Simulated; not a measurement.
## BaCu2As2 under changes of volume

One of the cells (20.907 Å³/atom); the others are scaled copies at fixed shape and fractional positions:

```xyz
5
Lattice="-2.1166 2.1166 5.8334 2.1166 -2.1166 5.8334 2.1166 2.1166 -5.8334" Properties=species:S:1:pos:R:3 pbc="T T T"
Ba    0.0000    0.0000    0.0000
As    0.0000    0.0000    4.1634
As    0.0000    0.0000    7.5034
Cu    0.0000    2.1166    2.9167
Cu    2.1166    0.0000    2.9167
```

The cell is a database's computed one.

```yaml
Program: an electronic-structure code
Functional: PBE
Potentials_or_basis: built-in PAW
Cutoff: "420 eV (not typed: the program's choice for these potentials)"
k_mesh: 9 × 9 × 9
Occupations: fermi-dirac, width 0.05 eV
Spin: no spin polarisation
```

```tsv
volume (Å³/atom)	energy over the lowest point (meV/atom)	pressure (GPa)	largest force (eV/Å)
19.652	27.57	6.2	0.668
20.071	14.09	4.2	0.539
20.489	5.33	2.5	0.421
20.907	0.78	1.0	0.313
21.325	0.00	-0.4	0.214
21.743	2.59	-1.6	0.122
22.161	?	?	?
```

Problem. What does the run at 22.161 Å³/atom give?

Solution. Energy over the lowest point 8.20 meV/atom; pressure -2.7 GPa; largest force 0.039 eV/Å.

Worked out: A Birch-Murnaghan fit of order 3 (a polynomial in V^(-2/3)) to the other rows has its minimum at 21.21 Å³/atom with B0 = V·E''(V) = 68 GPa and B' = 4.5 at fixed shape and positions, which overstates the stiffness. It gives 8.21 meV/atom at 22.161 Å³/atom, against the run's 8.20, and -dE/dV = -2.7 GPa, against -2.7.

Energies are extrapolated to zero smearing.

Timing: 7 timed runs behind this (PBE single point; inputs of 5 atoms) needed 8.5 to 10 s of wall time each (median 9.2 s), on 2 threads of AMD EPYC 7B13 (Zen 3). Launch command: `dft run input.yaml --threads 2 --pin off --max-ram 5120MiB --backend cpu --events-out ev --progress --plain --runs-dir out`. The hosts were shared with other jobs. The program was a development build.
